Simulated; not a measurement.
Crystal: SrNbO3.

```xyz
5
Lattice="4.0697 0.0000 0.0000 0.0000 4.0697 0.0000 0.0000 0.0000 4.0697" Properties=species:S:1:pos:R:3 pbc="T T T"
Nb    0.0000    0.0000    0.0000
Sr    2.0348    2.0348    2.0348
O     2.0348    0.0000    0.0000
O     0.0000    0.0000    2.0348
O     0.0000    2.0348    0.0000
```

The cell comes from a database or a generator and needn't be the stable form of this composition.

```yaml
Program: an electronic-structure code
Task: relaxation of cell and atoms
Functional: r2SCAN
Potentials_or_basis: built-in PAW
Cutoff: "500 eV (not typed: the program's choice for these potentials)"
k_mesh: 7 × 7 × 7
Occupations: fermi-dirac, width 0.05 eV
Spin: no spin polarisation
```

At the start: volume 13.48 Å³/atom.

Problem. Where does the relaxation end?

Solution. It ends after 5 steps and the volume is 13.15 Å³/atom (-2.4 %); space group Pm-3m (No. 221, to 0.05 Å).

Step by step:
```
step  energy change (eV)  largest force (eV/Å)  volume (Å³)
   1              0.0000                0.0000        67.40
   2             -0.0219                0.0000        65.29
   3             -0.0238                0.0000        65.79
   4             -0.0238                0.0000        65.77
   5             -0.0230                0.0000        65.77
```

Final structure:
```yaml
crystal:
  lattice:
    - [4.03648, 0.00000, 0.00000]
    - [0.00000, 4.03648, 0.00000]
    - [0.00000, 0.00000, 4.03648]
  atoms:
    - { symbol: Nb, position: [0.00000, 0.00000, 0.00000] }
    - { symbol: Sr, position: [0.50000, 0.50000, 0.50000] }
    - { symbol: O, position: [0.50000, 0.00000, 0.00000] }
    - { symbol: O, position: [0.00000, 0.00000, 0.50000] }
    - { symbol: O, position: [0.00000, 0.50000, 0.00000] }
```

Caveat: the plane-wave basis is chosen anew once the cell has moved, so the energies of steps on either side of that aren't comparable; an odd number of electrons without spin polarisation forces a metal; a magnetic or distorted state may lie lower; the PAW data sets come from PBE, with cores solved anew for the run's functional, which leaves a small shift of forces and pressure.

The r2SCAN cell relaxation behind this (5 atoms in its input) took 24 s (wall time) on 2 threads of Intel Xeon at 2.5 GHz (Skylake/Cascade Lake), with a peak memory of 0.52 GiB. Command: `dft run input.yaml --threads 2 --pin off --max-ram 5632MiB --backend cpu --events-out ev --progress --plain --runs-dir out`. The host was shared with other jobs. The program was a development build.
